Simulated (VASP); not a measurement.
Set up this calculation in VASP 6.6.1, as the native input.

* Task: single point
* Functional: PBE
* Potentials or basis: VASP PAW PBE potentials, release 64 (Ge_d, Ca_sv)
* Cutoff: 520 eV
* k mesh: 8 × 8 × 8
* Occupations: fermi-dirac, width 0.05 eV
* Spin: no spin polarisation
* Further INCAR settings: ALGO = Normal; EDIFF = 1e-07; NBANDS = 26

The structure of CaGe2 lies in POSCAR:

```
CaGe2
1.0
    1.9876862757      1.1475912063      5.2476105900
   -1.9876862757      1.1475912063      5.2476105900
    0.0000000000     -2.2951824126      5.2476105900
Ge Ca
2 1
Direct
    0.1997430000      0.2138820000      0.1897680000
    0.7976520000      0.8048230000      0.8004530000
    0.0017460000      0.0016750000     -0.0001070000
```

The cell comes from a database or a generator and needn't be the stable form of this composition.

The cell isn't the ideal one: atoms moved at random, drawn with an rms of 0.05 Å.

The input as run:

INCAR

```
SYSTEM = CaGe2
PREC = Accurate ; ENCUT = 520
EDIFF = 1E-7 ; ISMEAR = -1
SIGMA = 0.05 ; LREAL = .FALSE.
LASPH = .TRUE. ; NELM = 100
ALGO = Normal ; ISIF = 2
LWAVE = .FALSE. ; LCHARG = .FALSE.
GGA = PE ; NBANDS = 26
```

KPOINTS

```
regular mesh
0
G
  8 8 8
  0 0 0
```

Potentials or basis: VASP PAW PBE potentials, release 64 (Ge_d, Ca_sv).

Run with:

```console
$ cat potpaw_PBE.64/Ge_d/POTCAR potpaw_PBE.64/Ca_sv/POTCAR > POTCAR
$ mpirun -np 1 vasp_std > vasp.out
```

It gave:

```
Pressure               : 1.7 GPa
Largest force          : 0.584 eV/Å
Band gap on the k mesh : none (metal or under the smearing width)
```

Run time: 14 min on 1 thread of Intel(R) Xeon(R) Platinum 8488C (Sapphire Rapids) (shared host), peak memory 0.64 GiB.
